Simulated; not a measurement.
# Magnetic states of Mn$_{3}$GeC

```
Mn Ge C
1.0
    -2.69000    2.69000    4.03400
     2.69000   -2.69000    4.03400
     2.69000    2.69000   -4.03400
Mn Ge C
6 2 2
Direct
  0.70000 0.20000 0.90000
  0.20000 0.30000 0.50000
  0.30000 0.80000 0.10000
  0.80000 0.70000 0.50000
  0.25000 0.25000 0.00000
  0.75000 0.75000 0.00000
  0.75000 0.25000 0.50000
  0.25000 0.75000 0.50000
  0.00000 0.00000 0.00000
  0.50000 0.50000 0.00000
```

All energies were calculated with an electronic-structure code (r2SCAN; 500 eV; 6×6×6 Γ-centred mesh; fermi-dirac occupations of width 0.050 eV). The atoms are fixed and numbered as listed; spin is collinear, without spin-orbit coupling.

Different starts of the self-consistent cycle ended in different solutions. Their moments in μB:

```tsv
state	Mn1	Mn2	Mn3	Mn4	Mn5	Mn6	other atoms together	size of the net moment a cell
A	0.00	0.00	0.00	0.00	0.00	0.00	0.00	0.00
B	2.58	2.58	2.58	2.58	-2.77	-2.77	-0.25	5.31
C	2.63	-2.63	2.63	-2.63	2.87	-2.87	0.00	0.00
D	2.54	2.54	-2.54	-2.54	2.96	-2.96	0.00	0.00
E	2.23	2.23	2.23	2.23	2.88	2.88	-0.88	15.30
F	-2.70	-2.60	-2.70	2.61	2.90	2.90	-0.02	0.29
```

Site moments are taken in small spheres that don't touch (radius about 0.4 of the atom's shortest bond), so those of the magnetic atoms read low, and they needn't add up to the net moment. State A was run without spin polarisation.

Q: What is the order in energy at zero smearing?

A: State B (antiparallel, not compensated) is lowest; F (antiparallel, not compensated) lies 9.5 meV above it, D (antiparallel, compensated) lies 23 meV above it, C (antiparallel, compensated) lies 34 meV above it, E (parallel moments) lies 51 meV above it, A (without moments) lies 450 meV above it, all counted an atom of the cell.

Q: Which states have a gap on the mesh, and what pressure does each exert on this cell?

A: A: no gap, -22.5 GPa; B: no gap, 7.2 GPa; C: no gap, 10.1 GPa; D: no gap, 9.4 GPa; E: no gap, 1.9 GPa; F: no gap, 10.5 GPa (positive in compression). Moments take up room: without them the pressure is lower, so that state wants a smaller cell.

Q: How much does the cell gain by forming moments?

A: 450 meV an atom of the cell, or 750 meV for each Mn atom, against state A, which has none. In a metal like this the level decides whether moments form at all, so this is no ordering energy.

Of 5 runs begun from atoms with typed moments, each in a different pattern, 1 ended in state B: one start isn't enough to call a state the ground state.

The cell is that of a Crystallography Open Database entry, unchanged.

Caveats: only orders that fit this cell and collinear spins were tried, so the true order may need a larger cell or canted moments; atoms and cell are not relaxed, and each state would relax in its own way; r2SCAN overestimates the moments and magnetic energies of itinerant metals, and can make a paramagnetic metal magnetic; the k mesh is coarse, so differences of a few meV are uncertain where a state is a metal; at this level the entry's cell stands at +7 GPa (positive in compression); one start a pattern, so a lower state of the same pattern may exist; the nearest magnetic atoms form triangles, which frustrates antiparallel coupling, so the true order may be non-collinear or need another cell.
